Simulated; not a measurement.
The following input was run with an electronic-structure code.

```yaml
crystal:
  lattice:
    - [2.8411439184, -1.3616018186, -0.0485081721]
    - [2.8411439184, 1.3616018186, -0.0485081721]
    - [-2.8701265519, 0.0, 4.8441100719]
  atoms:
    - { symbol: Li, position: [0.5, 0.5, 0.5] }
    - { symbol: Cu, position: [0.0, 0.0, 0.0] }
    - { symbol: O, position: [0.6764119069, 0.6764119069, 0.2563691657] }
    - { symbol: O, position: [0.3235880931, 0.3235880931, 0.7436308343] }
basis:
  ecutwfc: 420
kpoints:
  mp_grid: { grid: [10, 10, 6] }
hamiltonian:
  xc: pbe
  dispersion: d3bj
  hubbard: { sites: [{ species: Cu, l: d, u_eff: 4.0 }] }
scf:
  occupations: { method: gaussian, width: 0.02 }
output:
  forces: true
  stress: true
  eigenvalues: true
relax:
  adjacent_minimum: "off"
  f_tol: 0.025
  max_steps: 70
  cell: { stress_tol: 0.12 }
```

Command:
```bash
dft run input.yaml --threads 2 --pin off --max-ram 5120MiB --backend cpu --events-out ev --progress --plain --runs-dir out
```

Computed with DFT PBE+U+D3(BJ), scalar-relativistic, plane waves, PAW.

Abridged output:

```
Li: projections on atomic orbitals take those of the free atom 1s2 2s1, of charge +0.00 (hamiltonian.pseudopotentials.projection_atoms); the dataset's partial waves leave at most 8.9e-11 of an orbital's norm unspanned inside its sphere
Cu: projections on atomic orbitals take those of the free atom [Ne] 3s2 3p6 3d10 4s1, of charge +0.00 (hamiltonian.pseudopotentials.projection_atoms); the dataset's partial waves leave at most 2.0e-6 of an orbital's norm unspanned inside its sphere
O: projections on atomic orbitals take those of the free atom [He] 2s2 2p4, of charge +0.00 (hamiltonian.pseudopotentials.projection_atoms); the dataset's partial waves leave at most 1.9e-8 of an orbital's norm unspanned inside its sphere
Pseudopotentials: kind: paw
Pseudopotential: Li, paw, valence charge 3, recommended cutoff 420 eV (normal)
Pseudopotential: Cu, paw, valence charge 19, recommended cutoff 420 eV (normal)
Pseudopotential: O, paw, valence charge 6, recommended cutoff 420 eV (normal)
Functional definition: PBE
Crystal: 4 atoms, lattice volume = 37.100 Å³
Basis set: ecut = 420 eV, 733 PW (Γ), exchange–correlation on 48×48×80 points (8 copies of the dense FFT grid, shifted against one another)
Bands: 21, of which v1, the nominal top of the filled ones, is band 17 counted from 1 (16 counted from 0)
Symmetry: 4 space group operations
Space group: C2/m (ITA 12), of the structure as read, at distance tolerance 3.3e-5 Å
k-points: 172 of 600
Initial density: superposition of atomic densities (chi_scale 0.1, normalization cell, long waves of neutral atoms under a Hubbard term (reshape's long-wave potential 0.19 eV rms, cloud 1.98 Å wide))
Initial wavefunctions: pseudopotential atomic-orbital guess
Functional: x = pbe(κ = 0.804, μ = 0.21951497), c = pbe(β = 0.06672455)
SCF iter   1: F=—  HF=-7963.881377 eV  |F-HF|=—  |Δ(HF+E_count)|=         —  Δρ=1.10e-1  dr2=2.39e0  ethr=3.10e-3  ⟨swp⟩=5.0  Hψ=14144  notcnv=0
SCF iter   2: F=—  HF=-7964.274513 eV  |F-HF|=—  |Δ(HF+E_count)|=   3.93e-1  Δρ=1.25e-1  dr2=3.85e0  ethr=3.10e-3  ⟨swp⟩=2.9  Hψ=8761  notcnv=0
SCF iter   3: F=—  HF=-7963.816499 eV  |F-HF|=—  |Δ(HF+E_count)|=   4.58e-1  Δρ=3.49e-2  dr2=1.93e-1  ethr=3.10e-3  ⟨swp⟩=2.0  Hψ=7390  notcnv=0
SCF iter   4: F=—  HF=-7964.047981 eV  |F-HF|=—  |Δ(HF+E_count)|=   2.31e-1  Δρ=2.52e-2  dr2=1.81e-1  ethr=5.68e-4  ⟨swp⟩=2.1  Hψ=6894  notcnv=0
SCF iter   5: F=—  HF=-7964.030188 eV  |F-HF|=—  |Δ(HF+E_count)|=   1.78e-2  Δρ=5.32e-3  dr2=4.95e-3  ethr=5.31e-4  ⟨swp⟩=2.3  Hψ=6076  notcnv=0
SCF iter   6: F=—  HF=-7964.030291 eV  |F-HF|=—  |Δ(HF+E_count)|=   1.03e-4  Δρ=2.11e-3  dr2=9.84e-4  ethr=1.46e-5  ⟨swp⟩=2.0  Hψ=6844  notcnv=0
SCF iter   7: F=—  HF=-7964.030425 eV  |F-HF|=—  |Δ(HF+E_count)|=   1.34e-4  Δρ=8.47e-4  dr2=2.44e-4  ethr=2.89e-6  ⟨swp⟩=2.3  Hψ=5641  notcnv=0
SCF iter   8: F=—  HF=-7964.030408 eV  |F-HF|=—  |Δ(HF+E_count)|=   1.74e-5  Δρ=2.40e-4  dr2=1.93e-5  ethr=7.19e-7  ⟨swp⟩=1.0  Hψ=3612  notcnv=0
SCF iter   9: F=—  HF=-7964.030407 eV  |F-HF|=—  |Δ(HF+E_count)|=   1.05e-6  Δρ=4.04e-5  dr2=5.36e-7  ethr=5.69e-8  ⟨swp⟩=2.1  Hψ=4402  notcnv=0
SCF iter  10: F=-7964.030407 eV  HF=-7964.030407 eV  |F-HF|=1.30e-8  |Δ(HF+E_count)|=   1.12e-8  Δρ=8.40e-6  dr2=2.24e-8  ethr=2.94e-10  ⟨swp⟩=5.0  Hψ=14724  notcnv=0
SCF 1 converged in 10 iterations: F = -7964.030407 eV  dr2 = 2.24e-8
relax step   1: F+E_penalty+E_count = -7964.03040702 eV  Δ(F+E_penalty+E_count) = +0.000e0 eV  max|allowed force component| = 7.063e-4 eV/Å  Δτ_max = 0.0000 Å  P = -0.014 GPa  Ω = 37.100 Å³  (10 SCF iters, dr2 threshold 1.00e-7 eV, accepted)
Initial density: handed on by an earlier stage of this run
Initial wavefunctions: pseudopotential atomic-orbital guess (no wavefunctions were taken with the density)
SCF iter   1: F=—  HF=-7964.030408 eV  |F-HF|=—  |Δ(HF+E_count)|=         —  Δρ=8.34e-6  dr2=2.22e-8  ethr=1.72e-7  ⟨swp⟩=3.0  Hψ=24799  notcnv=0
SCF iter   2: F=—  HF=-7964.030407 eV  |F-HF|=—  |Δ(HF+E_count)|=   5.14e-7  Δρ=8.08e-6  dr2=1.55e-8  ethr=6.52e-11  ⟨swp⟩=2.1  Hψ=6242  notcnv=0
SCF iter   3: F=—  HF=-7964.030407 eV  |F-HF|=—  |Δ(HF+E_count)|=   2.18e-9  Δρ=2.91e-6  dr2=3.32e-9  ethr=4.55e-11  ⟨swp⟩=2.0  Hψ=5196  notcnv=0
SCF iter   4: F=—  HF=-7964.030407 eV  |F-HF|=—  |Δ(HF+E_count)|=  9.82e-10  Δρ=1.65e-6  dr2=7.17e-10  ethr=9.78e-12  ⟨swp⟩=2.1  Hψ=5142  notcnv=0
SCF iter   5: F=-7964.030407 eV  HF=-7964.030407 eV  |F-HF|=1.26e-10  |Δ(HF+E_count)|=  1.64e-11  Δρ=7.45e-7  dr2=1.83e-10  ethr=1.00e-12  ⟨swp⟩=4.0  Hψ=12300  notcnv=0
SCF 2 converged in 5 iterations: F = -7964.030407 eV  dr2 = 1.83e-10
SCF converged after 5 iterations
Free energy (F): -7964.030407 eV
Harris-Foulkes:  -7964.030407 eV  (|F-HF|=1.26e-10)
Internal energy: -7964.030407 eV  (E = F + TS)
E sigma→0 (E₀):  -7964.030407 eV
Fermi energy:    7.611099 eV
--- Per-component energies (eV) ---
  E_band       = -613.260560
  E_kinetic    = 668.489842
  E_local      = -6287.926036  (includes V_loc(G=0)·N_el)
  E_nonlocal   = 445.472127
  E_hartree    = 2706.663231
  E_xc         = -248.021393
  E_vxc        = -317.889656  (∫ρ·V_xc dr)
  E_hubbard    = 1.017483  (on-site DFT+U / exact-exchange correction)
  E_vhub       = -16.468853  (the Hubbard potential's part of the band-sum identity)
  E_paw        = -1990.532449  (= ΣΔE_a)
  E_vpaw       = -518.270542  (= ΣTr[D̂ρ^β])
  E_aug_tail   = 0.004927  (compensation charges beyond the density's cutoff)
  E_ewald      = -3258.247615
  E_disp       = -0.950524  (pairwise vdW)
  E_smearing   =  0.000000  (= −TS)
--- Forces (eV/Å), atoms counted from 1 ---
  atom   1  Li     0.00000000     0.00000000     0.00000000
  atom   2  Cu     0.00000000     0.00000000     0.00000000
  atom   3  O     -0.00066858     0.00000000     0.00059033
  atom   4  O      0.00066858     0.00000000    -0.00059033
--- Stress (GPa, compression-positive) ---
       -0.033541       0.000000       0.008355
        0.000000       0.015864       0.000000
        0.008358       0.000000      -0.025290
  P = ⅓ Tr σ = -0.0143 GPa (-0.143 kbar)
--- Band table (eV; the first three rows and the last of 172) ---
  k-point 0: bands = ["-104.9818", "-62.6750", "-62.6614", "-61.6294", "-35.6160", "-10.9057", "-9.4234", "0.5575", "2.1793", "2.8458", "3.3676", "3.5352", "4.6030", "6.1580", "6.3392", "6.8338", "7.3261", "9.1751", "12.6043", "15.9100", "20.7822"]
  k-point 1: bands = ["-104.9818", "-62.6750", "-62.6614", "-61.6294", "-35.6158", "-10.8476", "-9.5106", "0.7035", "2.1917", "2.8444", "3.3782", "3.5352", "4.6186", "6.1909", "6.2806", "6.4859", "7.3360", "9.2310", "12.8373", "15.9278", "20.8957"]
  k-point 2: bands = ["-104.9818", "-62.6750", "-62.6614", "-61.6294", "-35.6154", "-10.7038", "-9.7112", "1.0194", "2.2170", "2.8440", "3.4109", "3.5352", "4.7025", "5.7631", "6.1685", "6.2771", "7.3086", "9.3380", "13.2736", "15.9721", "21.1325"]
  k-point 171: bands = ["-104.9823", "-62.6759", "-62.6612", "-61.6347", "-35.6022", "-10.5316", "-9.1173", "0.7023", "1.9942", "2.0785", "3.1592", "3.7933", "3.7980", "5.6515", "6.1009", "6.3549", "6.5887", "8.9694", "14.5336", "16.8495", "20.0595"]
Occupation matrices written to <dir>
--- Relaxed structure (1 steps of the walk, 1 accepted, 1 SCFs on fresh bases) ---
  F+E_penalty+E_count = -7964.03040704 eV   max|allowed force component| = 6.686e-4 eV/Å   (the final SCF, on the basis selected at the relaxed cell)
  cell:  # Å, volume = 37.0998 Å³
    - [2.8411439184, -1.3616018186, -0.0485081721]
    - [2.8411439184, 1.3616018186, -0.0485081721]
    - [-2.8701265519, 0.0, 4.8441100719]
  atoms:
    - { symbol: Li, position: [0.5, 0.5, 0.5] }
    - { symbol: Cu, position: [0.0, 0.0, 0.0] }
    - { symbol: O, position: [0.67641190, 0.67641190, 0.25636916] }
    - { symbol: O, position: [0.32358809, 0.32358809, 0.7436308343] }
```

The relaxation met its thresholds.

It took 16 s on 2 threads of Intel(R) Xeon(R) Platinum 8259CL CPU @ 2.50GHz (Skylake/Cascade Lake) (shared host), peak memory 0.54 GiB.